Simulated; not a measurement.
Runs of the program on TiTe2. It takes space group P-3m1 (No. 164, trigonal). Conventional cell: a = 3.777 Å, b = 3.777 Å, c = 6.498 Å, α = 90.00°, β = 90.00°, γ = 120.00°. Around Te (site symmetry 3m) lie 3 Ti at 2.77 Å. Ti (site symmetry -3m) is surrounded by 6 Te at 2.77 Å.

```tsv
level	U	hubbard projectors	double counting	gap on the mesh (eV)	pressure (GPa)	relaxed volume (Å³/atom)
PBE	-	-	-	none	0.0	27.86
PBE+U	Ti d U = 2 eV	ortho-atomic (the default)	fll (the default)	none	0.0	30.79
PBE+U	Ti d U = 3 eV	ortho-atomic (the default)	fll (the default)	none	0.0	(a)
PBE+U	Ti d U = 5 eV	ortho-atomic (the default)	fll (the default)	0.56	0.0	(b)
PBE+U	Ti d U = 8 eV	ortho-atomic (the default)	fll (the default)	0.60	0.0	36.58
```

Alike in all rows: task relaxation of cell and atoms; potentials or basis built-in PAW; no spin polarisation; cell relaxed; k mesh 8 × 8 × 4; cutoff (eV) 420; smearing fermi-dirac 0.05 eV.

Q: Fill in the values left out.

A: (a) 32.03; (b) 34.79.

Caveats: the plane-wave basis is chosen anew once the cell has moved, so the energies of steps on either side of that aren't comparable; the volume moved by over 15 % (some runs); this functional lacks dispersion, which binds the layers, so the pressure and a relaxed spacing across them are unreliable, and here the layers came unbound (some runs); the U is typed as a test and isn't derived for this compound (some runs); U without spin polarisation on a metal has little footing (some runs); spin-orbit coupling is left out, which moves the levels of the heavy elements (some runs); this functional lacks dispersion, which binds the layers, so the pressure and a relaxed spacing across them are unreliable (some runs).

A k mesh can miss the band edges, and the runs leave out spin-orbit coupling on Te.

A gap of «none» marks a metal or a gap under the smearing width.

Wall-clock times with 3 atoms in the input: PBE cell relaxation, 15 s; PBE+U cell relaxation (4 runs), 36 to 42 s each. They ran on 2 threads of Arm Neoverse V2. Launch command: `dft run input.yaml --threads 2 --pin off --max-ram 5632MiB --backend cpu --events-out ev --progress --plain --runs-dir out`. This isn't a like-for-like benchmark. The hosts were shared, so the times are rough. The program was a development build.
